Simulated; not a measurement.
NbN: strain and displacement

```yaml
crystal:
  lattice:
    - [2.96700, 0.00000, 0.00000]
    - [-1.48350, 2.56950, 0.00000]
    - [0.00000, 0.00000, 5.53800]
  atoms:
    - { symbol: Nb, position: [0.33333, 0.66667, 0.25000] }
    - { symbol: Nb, position: [0.66667, 0.33333, 0.75000] }
    - { symbol: N, position: [0.00000, 0.00000, 0.00000] }
    - { symbol: N, position: [0.00000, 0.00000, 0.50000] }
```

Atom numbers follow the list: Nb1, Nb2, N3, N4.

The geometry is COD entry 1539168, unchecked; take it as a test cell.

Theory: DFT, PBE, all-electron PAW with datasets made for the crystal, scalar-relativistic.

Settings: a Γ-centred 14×14×7 k mesh, Fermi–Dirac smearing of 0.05 eV, cutoff 360 eV (chosen by the program for this cell), no spin polarisation.

The unchanged cell is at 5.42 GPa.

In a metal, stresses and small energies carry noise from the k mesh.

x, y and z are the Cartesian axes of the cell as listed; fractional coordinates follow a strain, and an engineering shear is twice the off-diagonal strain component.

(1) One change gave: energy change +8 meV/atom; stress change (xx, yy, zz, yz, xz, xy) 0.45, 0.48, 0.36, -3.99, -3.99, -3.99 GPa, compression positive; change of the force on Nb1 (0.040, -0.002, -0.017) eV/Å. Which change was it?
A. equal xy, yz and zx engineering shear strains of +3 %
B. equal xy, yz and zx engineering shear strains of -3 %
C. equal xy, yz and zx engineering shear strains of -2 %
D. equal xy, yz and zx engineering shear strains of +2 %
E. equal xy, yz and zx engineering shear strains of +1 %
F. equal xy, yz and zx engineering shear strains of -1 %

Results:

(1) D. For equal xy, yz and zx engineering shear strains of -2 %: energy change +9 meV/atom; stress change (xx, yy, zz, yz, xz, xy) 0.48, 0.48, 0.38, 4.27, 4.27, 4.27 GPa, compression positive; change of the force on Nb1 (-0.071, -0.002, -0.018) eV/Å. For equal xy, yz and zx engineering shear strains of +1 %: energy change +2 meV/atom; stress change (xx, yy, zz, yz, xz, xy) 0.12, 0.12, 0.09, -2.03, -2.04, -2.05 GPa, compression positive; change of the force on Nb1 (0.022, 0.000, -0.004) eV/Å. For equal xy, yz and zx engineering shear strains of +3 %: energy change +18 meV/atom; stress change (xx, yy, zz, yz, xz, xy) 0.97, 1.10, 0.80, -5.85, -5.86, -5.81 GPa, compression positive; change of the force on Nb1 (0.055, -0.004, -0.039) eV/Å. For equal xy, yz and zx engineering shear strains of -3 %: energy change +19 meV/atom; stress change (xx, yy, zz, yz, xz, xy) 1.06, 1.11, 0.85, 6.48, 6.50, 6.45 GPa, compression positive; change of the force on Nb1 (-0.123, -0.004, -0.042) eV/Å. For equal xy, yz and zx engineering shear strains of -1 %: energy change +2 meV/atom; stress change (xx, yy, zz, yz, xz, xy) 0.12, 0.12, 0.09, 2.10, 2.10, 2.12 GPa, compression positive; change of the force on Nb1 (-0.030, 0.000, -0.004) eV/Å.

Run times: 7 timed runs behind this (inputs of 4 atoms) took 40 s to 3.4 min of wall time each (median 2.6 min), on one thread of various Arm Neoverse and Intel Xeon processors. Launch command: `dft run input.yaml --threads 1 --pin off --max-ram 4096MiB --backend cpu --events-out ev --progress --plain --runs-dir out`. The hosts were shared, and the program was a development build.
